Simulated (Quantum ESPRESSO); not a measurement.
The system is LiBr.

```xyz
2
Lattice="0.0000 2.7506 2.7506 2.7506 0.0000 2.7506 2.7506 2.7506 0.0000" Properties=species:S:1:pos:R:3 pbc="T T T"
Br    2.7506    2.7506    2.7506
Li    0.0000    0.0000    0.0000
```

Base run:

- Program: Quantum ESPRESSO 7.5
- Functional: LDA
- Potentials or basis: GBRV 1.5 LDA
- Cutoff: 612 eV
- Density cutoff: 4898 eV
- k mesh: 8 × 8 × 8
- Occupations: fermi-dirac, width 0.05 eV
- Spin: no spin polarisation

Its results: band gap on the k mesh 4.64 eV, direct; pressure -2.8 GPa.

Question: The run is repeated on the same cell with these changes: functional from LDA to PBEsol; potentials or basis from GBRV 1.5 LDA to GBRV 1.5 PBEsol. What comes out?

Answer: Band gap on the k mesh 4.76 eV, direct; pressure -1.3 GPa.

Caveats: some levels on the path didn't converge (some runs).

Wall time of the runs with 2 atoms in the input: LDA band structure, 12 s; PBEsol band structure, 18 s. They ran on 2 MPI ranks of Arm Neoverse V2. Each time covers all that its run computed. The hosts were shared, so the times are rough.
